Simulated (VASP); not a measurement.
# GaAs (P6_3mc) in VASP: settings compared

The runs below take GaAs through band structure, with LDA, PBEsol, PBE.

Everything below comes from runs of VASP 6.6.1. Logs are shortened: lines on timing, memory, paths and dates and some standing lists are left out, and cuts for length are marked.

## Step 1: Starting point

The structure is hexagonal, space group P6_3mc (No. 186). The conventional cell has a = 3.994 Å, b = 3.994 Å, c = 6.586 Å, α = 90.00°, β = 90.00°, γ = 120.00°. As (site symmetry 3m) has 4 Ga at 2.45 to 2.46 Å as nearest neighbours. Ga (site symmetry 3m) is surrounded by 4 As at 2.45 to 2.46 Å.

Measurements of this composition are mostly on another form, of space group No. 216.

## Step 2: Band structure, LDA

Contents of POSCAR:

```
GaAs
1.0
    3.9935904432      0.0000000000      0.0000000000
   -1.9967952216      3.4585507761      0.0000000000
    0.0000000000      0.0000000000      6.5861091900
As Ga
2 2
Direct
    0.6666666667      0.3333333333      0.8740159000
    0.3333333333      0.6666666667      0.3740159000
    0.6666666667      0.3333333333      0.4999841000
    0.3333333333      0.6666666667      0.9999841000
```

Contents of INCAR.step1:

```
ALGO = Fast
EDIFF = 1E-6
ENCUT = 520
ISIF = 2
ISMEAR = -1
LASPH = T
LCHARG = T
LREAL = F
LWAVE = F
NBANDS = 26
NELM = 80
PREC = Accurate
SIGMA = 0.05
```

Contents of KPOINTS.step1:

```
k-points
0
Gamma
  8 8 4
```

Contents of INCAR.step2:

```
ALGO = Fast
EDIFF = 1E-6
ENCUT = 520
ICHARG = 11
ISIF = 2
ISMEAR = 0
LASPH = T
LCHARG = F
LREAL = F
LWAVE = F
NBANDS = 26
NELM = 80
PREC = Accurate
SIGMA = 0.05
```

Contents of KPOINTS.step2:

```
path GMKGALHA,LM,KH
10
line-mode
reciprocal
 0.0000000000  0.0000000000  0.0000000000  G
 0.5000000000  0.0000000000  0.0000000000  M

 0.5000000000  0.0000000000  0.0000000000  M
 0.3333333333  0.3333333333  0.0000000000  K

 0.3333333333  0.3333333333  0.0000000000  K
 0.0000000000  0.0000000000  0.0000000000  G

 0.0000000000  0.0000000000  0.0000000000  G
 0.0000000000  0.0000000000  0.5000000000  A

 0.0000000000  0.0000000000  0.5000000000  A
 0.5000000000  0.0000000000  0.5000000000  L

 0.5000000000  0.0000000000  0.5000000000  L
 0.3333333333  0.3333333333  0.5000000000  H

 0.3333333333  0.3333333333  0.5000000000  H
 0.0000000000  0.0000000000  0.5000000000  A

 0.5000000000  0.0000000000  0.5000000000  L
 0.5000000000  0.0000000000  0.0000000000  M

 0.3333333333  0.3333333333  0.0000000000  K
 0.3333333333  0.3333333333  0.5000000000  H
```

Potentials or basis: VASP PAW LDA potentials, release 64 (As, Ga_d).

Started as:

```bash
cat potpaw_LDA.64/As/POTCAR potpaw_LDA.64/Ga_d/POTCAR > POTCAR
cp INCAR.step1 INCAR
cp KPOINTS.step1 KPOINTS
mpirun -np 1 vasp_std > vasp.out
cp INCAR.step2 INCAR
cp KPOINTS.step2 KPOINTS
mpirun -np 1 vasp_std > vasp.out
```

OUTCAR:

```text
EDIFF = 1E-6
   ENCUT = 520
   ICHARG = 11
   ISIF = 2
   ISMEAR = 0
   LASPH = T
   LREAL = F
   NELM = 80
   PREC = Accurate

 ion  position               nearest neighbor table
   1  0.667  0.333  0.874-   4 2.45   4 2.45   4 2.45   3 2.46
   2  0.333  0.667  0.374-   3 2.45   3 2.45   3 2.45   4 2.46
   3  0.667  0.333  0.500-   2 2.45   2 2.45   2 2.45   1 2.46
   4  0.333  0.667  1.000-   1 2.45   1 2.45   1 2.45   2 2.46

  LATTYP: Found a hexagonal cell.
 ALAT       =     3.9935904432
 C/A-ratio  =     1.6491699096

  Lattice vectors:

 A1 = (   3.9935904432,   0.0000000000,   0.0000000000)
 A2 = (  -1.9967952216,   3.4585507761,   0.0000000000)
 A3 = (   0.0000000000,   0.0000000000,   6.5861091900)

Analysis of symmetry for initial positions (statically):
=====================================================================
 Subroutine PRICEL returns:
 Original cell was already a primitive cell.

 Routine SETGRP: Setting up the symmetry group for a
 hexagonal supercell.

 Subroutine GETGRP returns: Found 12 space group operations
 (whereof  6 operations were pure point group operations)
 out of a pool of 24 trial point group operations.

The static configuration has the point symmetry C_3v.
 The point group associated with its full space group is C_6v.

Analysis of symmetry for dynamics (positions and initial velocities):
=====================================================================
 Subroutine PRICEL returns:
 Original cell was already a primitive cell.

 Routine SETGRP: Setting up the symmetry group for a
 hexagonal supercell.

 Subroutine GETGRP returns: Found 12 space group operations
 (whereof  6 operations were pure point group operations)
 out of a pool of 24 trial point group operations.

The dynamic configuration has the point symmetry C_3v.
 The point group associated with its full space group is C_6v.

 Subroutine INISYM returns: Found 12 space group operations
 (whereof  6 operations are pure point group operations),
 and found     1 'primitive' translations

----------------------------------------------------------------------------------------

                                     Primitive cell

  volume of cell :      90.9676

  direct lattice vectors                    reciprocal lattice vectors
     3.993590443  0.000000000  0.000000000     0.250401240  0.144569223  0.000000000
    -1.996795222  3.458550776  0.000000000     0.000000000  0.289138447  0.000000000
[... 83 lines left out ...]
   LREAL  =      F    real-space projection
   EDIFFG = 0.1E-04   stopping-criterion for IOM
   NSW    =      0    number of steps for IOM
   IBRION =     -1    ionic relax: 0-MD 1-quasi-New 2-CG
   NFREE  =      0    steps in history (QN), initial steepest desc. (CG)
   ISIF   =      2    stress and relaxation
   ISYM   =      2    0-nonsym 1-usesym 2-fastsym
   POTIM  = 0.5000    time-step for ionic-motion
   TEBEG  =    0.0;   TEEND  =   0.0 temperature during run
   PSTRESS=    0.0 pullay stress
   NELECT =      36.0000    total number of electrons
   NUPDOWN=      -1.0000    fix difference up-down
   EMIN   =  10.00;   EMAX   =-10.00  energy-range for DOS
   EFERMI =   0.00;   METHOD = LEGACY
   ISMEAR =     0;   SIGMA  =   0.05  broadening in eV -4-tet -1-fermi 0-gaus
   EFERMI_NEDOS =   21; number of points for ismear=-14 and -15
   IALGO  =     68    algorithm
   IMIX   =      4    mixing-type and parameters
     AMIX     =   0.40;   BMIX     =  1.00
     AMIX_MAG =   1.60;   BMIX_MAG =  1.00
  volume/ion in A,a.u.               =      22.74       153.47
  Fermi-wavevector in a.u.,A,eV,Ry     =   1.201933  2.271323 19.655549  1.444642
  Thomas-Fermi vector in A             =   2.337728
   LORBIT       =      0    0 simple, 1 ext, 2 COOP (PROOUT), +10 PAW based schemes
   GGA     = CA    functional components
   LHFCALC =     F    Hartree Fock is set to
   AEXX    =    0.0000 exact exchange contribution
   IVDW    =     0    specifies the selected vdW correction
   LEPSILON=     F    determine dielectric tensor
   LRPA    =     F    only Hartree local field effects (RPA)
 non-spin polarized calculation
 RMM-DIIS sequential band-by-band and
 Gauss-broadening in eV      SIGMA  =   0.05
  energy-cutoff  :      520.00
  volume of cell :       90.97
 maximum number of plane-waves:      2485
 NGX is ok and might be reduce to    30

 number of electron      35.9999964 magnetization

 Free energy of the ion-electron system (eV)
  ---------------------------------------------------
  ext. energy  EPLUGINS =         0.00000000
  ---------------------------------------------------
  free energy    TOTEN  =       -17.67046359 eV

  energy without entropy =      -17.67046293  energy(sigma->0) =      -17.67046326

 E-fermi :   3.9804     XC(G=0):  -9.8779

 val. band max:        3.8331556798   @ k =   0.0000   0.0000   0.0000
 cond. band min:       4.1215251006   @ k =   0.0000   0.0000   0.0000
 fundamental gap:      0.2883694209
 Fermi energy:         3.9804206572

 k-point     1 :       0.0000    0.0000    0.0000
  band No.  band energies     occupation
      1     -11.2603      2.00000
      2     -11.1864      2.00000
      3     -11.1832      2.00000
      4     -11.1832      2.00000
      5     -11.1710      2.00000
      6     -11.1710      2.00000
[... 685 lines left out ...]
     25      10.4753      0.00000
     26      11.1288      0.00000

 [... further k-points ...]

------------------------ aborting loop because EDIFF is reached ----------------------------------------

  FORCE on cell =-STRESS in cart. coord.  units (eV):
  Direction    XX          YY          ZZ          XY          YZ          ZX
  --------------------------------------------------------------------------------------
  -------------------------------------------------------------------------------------
  Total        1.1760770      1.1760770     -1.2012823      0.0000000      0.0000000     -0.0000000
  in kB       20.7137985     20.7137985    -21.1577287      0.0000000      0.0000000     -0.0000000
  external PRESSURE =       6.7566228 kB  Pullay stress =       0.0000000 kB

 VOLUME and BASIS-vectors are now :
 -----------------------------------------------------------------------------
  energy-cutoff  :      520.00
  volume of cell :       90.97
      direct lattice vectors                 reciprocal lattice vectors
     3.993590443  0.000000000  0.000000000     0.250401240  0.144569223  0.000000000
    -1.996795222  3.458550776  0.000000000     0.000000000  0.289138447  0.000000000
     0.000000000  0.000000000  6.586109190     0.000000000  0.000000000  0.151834713

 POSITION                                       TOTAL-FORCE (eV/Angst)
 -----------------------------------------------------------------------------------
      1.99680      1.15285      5.75636         0.000000     -0.000000     -0.212359
     -0.00000      2.30570      2.46331         0.000000     -0.000000     -0.212359
      1.99680      1.15285      3.29295        -0.000000      0.000000      0.212359
     -0.00000      2.30570      6.58600         0.000000     -0.000000      0.212359
 -----------------------------------------------------------------------------------
    total drift:                               -0.000000     -0.000000     -0.053727

  FREE ENERGIE OF THE ION-ELECTRON SYSTEM (eV)
  ---------------------------------------------------
  free  energy   TOTEN  =       -17.6704635949 eV

  energy  without entropy=      -17.6704629264  energy(sigma->0) =      -17.67046326
```

OUTCAR.step1:

```text
EDIFF = 1E-6
   ENCUT = 520
   ISIF = 2
   ISMEAR = -1
   LASPH = T
[... 928 lines left out ...]
      1.99680      1.15285      5.75636         0.000000      0.000000     -0.001590
     -0.00000      2.30570      2.46331        -0.000000     -0.000000     -0.001590
      1.99680      1.15285      3.29295         0.000000     -0.000000      0.001590
     -0.00000      2.30570      6.58600         0.000000     -0.000000      0.001590
 -----------------------------------------------------------------------------------
    total drift:                               -0.000000     -0.000000      0.000374

  FREE ENERGIE OF THE ION-ELECTRON SYSTEM (eV)
  ---------------------------------------------------
  free  energy   TOTEN  =       -19.2162904959 eV

  energy  without entropy=      -19.2160428735  energy(sigma->0) =      -19.21616668
```

OSZICAR.step1:

```text
N       E                     dE             d eps       ncg     rms          rms(c)
DAV:   1     0.243920522447E+03    0.24392E+03   -0.17011E+04  1580   0.195E+03
DAV:   2     0.112691263040E+02   -0.23265E+03   -0.22342E+03  1682   0.443E+02
DAV:   3    -0.186676318700E+02   -0.29937E+02   -0.29599E+02  1938   0.125E+02
DAV:   4    -0.196512250010E+02   -0.98359E+00   -0.98057E+00  1836   0.233E+01
DAV:   5    -0.196710980256E+02   -0.19873E-01   -0.19853E-01  1990   0.320E+00    0.419E+00
RMM:   6    -0.193030399107E+02    0.36806E+00   -0.42724E-01  2242   0.470E+00    0.243E+00
RMM:   7    -0.192228285258E+02    0.80211E-01   -0.22596E-01  2155   0.194E+00    0.728E-01
RMM:   8    -0.192162481219E+02    0.65804E-02   -0.26056E-02  2259   0.135E+00    0.129E-01
RMM:   9    -0.192161699540E+02    0.78168E-04   -0.41869E-03  2337   0.511E-01    0.758E-02
RMM:  10    -0.192162958024E+02   -0.12585E-03   -0.90458E-04  2503   0.216E-01    0.183E-02
RMM:  11    -0.192162883691E+02    0.74334E-05   -0.14076E-04  2386   0.846E-02    0.808E-03
RMM:  12    -0.192162904051E+02   -0.20361E-05   -0.26386E-05  2309   0.336E-02    0.351E-03
RMM:  13    -0.192162904959E+02   -0.90731E-07   -0.51015E-06  1964   0.195E-02
   1 F= -.19216290E+02 E0= -.19216167E+02  d E =-.247622E-03
```

Wall time 1.7 min (1 thread of AMD EPYC 9R45 (Zen 5), shared host); peak memory 0.26 GiB.

What came out:

| Property | Result |
| --- | --- |
| Band gap on the k mesh | 0.29 eV, direct |
| Band gap along the path | 0.29 eV, direct |

Levels at the corners of the path, in eV from the valence-band top:
| point | band 15 | band 16 | band 17 | band 18 | band 19 | band 20 | band 21 | band 22 |
| --- | --- | --- | --- | --- | --- | --- | --- | --- |
| Γ | -1.25 | -0.19 | 0.00 | 0.00 | 0.29 | 0.57 | 3.42 | 3.42 |
| M | -4.14 | -2.73 | -2.45 | -1.23 | 1.21 | 2.18 | 3.69 | 4.50 |
| M | -4.14 | -2.73 | -2.45 | -1.23 | 1.21 | 2.18 | 3.69 | 4.50 |
| K | -4.57 | -3.09 | -3.09 | -2.84 | 2.10 | 4.63 | 4.63 | 6.18 |
| K | -4.57 | -3.09 | -3.09 | -2.84 | 2.10 | 4.63 | 4.63 | 6.18 |
| Γ | -1.25 | -0.19 | 0.00 | 0.00 | 0.29 | 0.57 | 3.42 | 3.42 |
| Γ | -1.25 | -0.19 | 0.00 | 0.00 | 0.29 | 0.57 | 3.42 | 3.42 |
| A | -0.71 | -0.71 | -0.71 | -0.71 | 1.30 | 1.30 | 4.24 | 4.24 |
| A | -0.71 | -0.71 | -0.71 | -0.71 | 1.30 | 1.30 | 4.24 | 4.24 |
| L | -2.23 | -2.23 | -2.10 | -2.10 | 1.16 | 1.16 | 2.84 | 2.84 |
| L | -2.23 | -2.23 | -2.10 | -2.10 | 1.16 | 1.16 | 2.84 | 2.84 |
| H | -3.88 | -3.88 | -1.76 | -1.76 | 1.94 | 1.94 | 4.62 | 4.62 |
| H | -3.88 | -3.88 | -1.76 | -1.76 | 1.94 | 1.94 | 4.62 | 4.62 |
| A | -0.71 | -0.71 | -0.71 | -0.71 | 1.30 | 1.30 | 4.24 | 4.24 |
| L | -2.23 | -2.23 | -2.10 | -2.10 | 1.16 | 1.16 | 2.84 | 2.84 |
| M | -4.14 | -2.73 | -2.45 | -1.23 | 1.21 | 2.18 | 3.69 | 4.50 |
| K | -4.57 | -3.09 | -3.09 | -2.84 | 2.10 | 4.63 | 4.63 | 6.18 |
| H | -3.88 | -3.88 | -1.76 | -1.76 | 1.94 | 1.94 | 4.62 | 4.62 |

Caveat: the log is that of the step along the path at fixed density, whose energy, stress, charges and moments have no meaning.

## Step 3: Band structure, LDA, spin-orbit coupling, no magnetisation

POSCAR is that of step 2.

Contents of INCAR.step1:

```
PREC     = Accurate       # precision mode
ENCUT    = 520            # plane-wave cutoff, eV
EDIFF    = 1E-6           # SCF threshold, eV
ISMEAR   = -1             # smearing method
SIGMA    = 0.05           # smearing width, eV
LREAL    = False          # projectors in reciprocal space
LASPH    = True           # aspherical terms in the spheres
NELM     = 100            # most SCF steps
ALGO     = Fast           # electronic algorithm
ISIF     = 2              # what is computed and relaxed
LWAVE    = False          # write WAVECAR
LCHARG   = True           # write CHGCAR
MAGMOM   = 0 0 0 0 0 0 0 0 0 0 0 0 # initial moments
LORBIT   = 11             # projections on sites
LSORBIT  = True           # spin-orbit coupling
GGA_COMPAT= False
```

Contents of KPOINTS.step1:

```
regular mesh
0
Gamma
  6 6 3
```

Contents of INCAR.step2:

```
PREC     = Accurate       # precision mode
ENCUT    = 520            # plane-wave cutoff, eV
EDIFF    = 1E-6           # SCF threshold, eV
ISMEAR   = 0              # smearing method
SIGMA    = 0.05           # smearing width, eV
LREAL    = False          # projectors in reciprocal space
LASPH    = True           # aspherical terms in the spheres
NELM     = 100            # most SCF steps
ALGO     = Fast           # electronic algorithm
ISIF     = 2              # what is computed and relaxed
LWAVE    = False          # write WAVECAR
LCHARG   = False          # write CHGCAR
MAGMOM   = 0 0 0 0 0 0 0 0 0 0 0 0 # initial moments
LORBIT   = 11             # projections on sites
LSORBIT  = True           # spin-orbit coupling
GGA_COMPAT= False        
ICHARG   = 11             # starting density
```

Changes to KPOINTS.step2 since step 2:

```diff
@@ -1,3 +1,3 @@
 path GMKGALHA,LM,KH
-10
+20
 line-mode
```

Potentials or basis: VASP PAW LDA potentials, release 64 (As, Ga_d).

Started as:

```bash
cat potpaw_LDA.64/As/POTCAR potpaw_LDA.64/Ga_d/POTCAR > POTCAR
cp INCAR.step1 INCAR
cp KPOINTS.step1 KPOINTS
mpirun -np 1 vasp_ncl > vasp.out
cp INCAR.step2 INCAR
cp KPOINTS.step2 KPOINTS
mpirun -np 1 vasp_ncl > vasp.out
```

Wall time 14 min (1 thread of AMD EPYC 9R45 (Zen 5), shared host); peak memory 0.93 GiB.

Caveat: the log is that of the step along the path at fixed density, whose energy, stress, charges and moments have no meaning.

(Continued in part 2 of 3.)
